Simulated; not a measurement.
MnO: the effect of functional

The system is MnO.

```
Mn O
1.0
     0.00000    2.25317    2.25317
     2.25317    0.00000    2.25317
     2.25317    2.25317    0.00000
Mn O
1 1
Direct
  0.00000 0.00000 0.00000
  0.50000 0.50000 0.50000
```

The cell is a database's computed one.

The cell isn't the ideal one: volume scaled by 1.04.

Alike in all runs:

| Item | Value |
| --- | --- |
| Program | unnamed code |
| Task | single point |
| Potentials or basis | all-electron LAPW, scalar-relativistic |
| Cutoff | 315 eV (chosen from the basis error) |
| Basis error allowed | 0.001 eV/atom |
| k mesh | 10 × 10 × 10 |
| Occupations | fermi-dirac, width 0.05 eV |
| Spin | collinear spin, ferromagnetic start |
| Starting moments | [4.0, 0.0] μB |

Task: One run gave: pressure -5.9 GPa; moment 5.00 μB. Which functional did it use?
A. PBEsol
B. r2SCAN
C. LDA

Result: B.

```csv
functional,pressure (GPa),moment (μB)
LDA,-18.5,4.74
PBEsol,-11.2,4.82
r2SCAN,-5.9,5.00
```

Caveats: a cell with one magnetic atom can't hold antiferromagnetic order, which such compounds often take.

Runs at the PBE level aren't shown here.

Wall-clock times with 2 atoms in the input: PBEsol single point, 8 s; LDA single point, 8.2 s; r2SCAN single point, 14 s. They ran on 2 threads of Intel Xeon at 2.6 GHz (Ice Lake). This isn't a like-for-like benchmark. The hosts were shared, so the times are rough. The program was a development build.
